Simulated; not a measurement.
# Cd2SiO4: the band gap up the ladder of functionals

An exercise on one series of results from a longer session: the logs are not shown, and one member is left open.

The runs shown are made with an electronic-structure code. PAW datasets, plane waves. Computed at 0 K without zero-point motion; spin polarisation is off.

## Starting point

The cell was relaxed beforehand with r2SCAN.

It is orthorhombic, Fddd (No. 70); a = 6.013 Å, b = 9.815 Å, c = 11.870 Å in the conventional setting, 12.51 Å³ an atom. Near Cd stand 6 O at 2.20–2.44 Å; near Si stand 4 O at 1.64 Å; near O stand 1 Si at 1.64 Å and 3 Cd at 2.20–2.44 Å.

The structure in full:

```
Cd Si O
1.0
     0.00000    4.90731    5.93516
     3.00673    0.00000    5.93516
     3.00673    4.90731    0.00000
Cd Si O
4 2 8
Direct
  0.56566 0.93434 0.56566
  0.93434 0.56566 0.93434
  0.68434 0.31566 0.68434
  0.31566 0.68434 0.31566
  0.25000 0.25000 0.25000
  0.00000 0.00000 0.00000
  0.27233 0.37526 0.43588
  0.91653 0.43588 0.37526
  0.43588 0.91653 0.27233
  0.37526 0.27233 0.91653
  0.97767 0.87474 0.81412
  0.33347 0.81412 0.87474
  0.87474 0.97767 0.33347
  0.81412 0.33347 0.97767
```

The first run:

input.yaml

```yaml
crystal:
  lattice:
    - [0.0, 4.9073078092, 5.935161214]
    - [3.0067317568, 0.0, 5.935161214]
    - [3.0067317568, 4.9073078092, 0.0]
  atoms:
    - { symbol: Cd, position: [0.5656593939, 0.9343406061, 0.5656593939] }
    - { symbol: Cd, position: [0.9343406061, 0.5656593939, 0.9343406061] }
    - { symbol: Cd, position: [0.6843406061, 0.3156593939, 0.6843406061] }
    - { symbol: Cd, position: [0.3156593939, 0.6843406061, 0.3156593939] }
    - { symbol: Si, position: [0.25, 0.25, 0.25] }
    - { symbol: Si, position: [0.0, 0.0, 0.0] }
    - { symbol: O, position: [0.2723276984, 0.3752588797, 0.435882787] }
    - { symbol: O, position: [0.9165306349, 0.435882787, 0.3752588797] }
    - { symbol: O, position: [0.435882787, 0.9165306349, 0.2723276984] }
    - { symbol: O, position: [0.3752588797, 0.2723276984, 0.9165306349] }
    - { symbol: O, position: [0.9776723016, 0.8747411203, 0.814117213] }
    - { symbol: O, position: [0.3334693651, 0.814117213, 0.8747411203] }
    - { symbol: O, position: [0.8747411203, 0.9776723016, 0.3334693651] }
    - { symbol: O, position: [0.814117213, 0.3334693651, 0.9776723016] }
kpoints:
  mp_grid: { grid: [6, 6, 6] }
  band_path:
    path:
      - [[0.0, 0.0, 0.0], [0.5, -3.172194557326e-33, 0.5], [1.0, 0.5, 0.5], [0.5, 0.5, 4.365243133484e-17], [0.0, 0.0, 0.0], [9.349588270602e-19, 0.4080118345493, 0.4080118345493]]
      - [[1.0, 0.5919881654507, 0.5919881654507], [1.0, 0.5, 0.5]]
      - [[0.5, -3.172194557326e-33, 0.5], [0.5, 0.2203081603045, 0.7203081603045]]
      - [[0.5, 0.7796918396955, 0.2796918396955], [0.5, 0.5, 4.365243133484e-17]]
      - [[0.0, 0.0, 0.0], [0.5, 0.5, 0.5]]
    npoints: 10
hamiltonian:
  xc: pbe
scf:
  occupations: { method: fermi_dirac, width: 0.02 }
  n_extra_bands: 7
output:
  forces: true
  stress: true
  eigenvalues: true
```

Among the steps run: PBE band path; r2SCAN at the same geometry; HSE06 at the same geometry; Single point with PBE+SOC; PBE0.

One table of the session follows, with a row left open; its other results are not shown here.

```
  level  gap (eV)
    PBE      1.66
 r2SCAN      2.18
  HSE06         ?
PBE+SOC      1.66
   PBE0      3.93
```

**Question.** Estimate the row for HSE06.

The run gave: gap (eV): 3.21. In the column «gap (eV)» it lies between r2SCAN (2.18) and PBE0 (3.93).

Meshes: PBE 6×6×6, r2SCAN 6×6×6, HSE06 4×4×4, PBE+SOC 6×6×6, PBE0 4×4×4

In words: The gap runs from 1.66 eV (PBE+SOC) to 3.93 eV (PBE0). PBE reaches 52 % of the HSE06 value, and r2SCAN 68 %. PBE0 lies 0.72 eV above HSE06, which differs from it by screening the long-range exchange.

To keep in mind: Warnings in the runs' records: stress scf threshold loose, stress exchange threshold loose.

Run times: 5 timed runs behind this (inputs of 14 atoms) took 9.9 s to 4.3 min of wall time each (median 31 s), on one NVIDIA H100 GPU, with 2 threads of AMD EPYC 7R13 (Zen 3). Of these: PBE band structure, 9.9 s; r2SCAN single point, 20 s; HSE06 single point, 2.1 min; PBE0 single point, 4.3 min. This isn't a like-for-like benchmark. The hosts were shared, and the program was a development build.
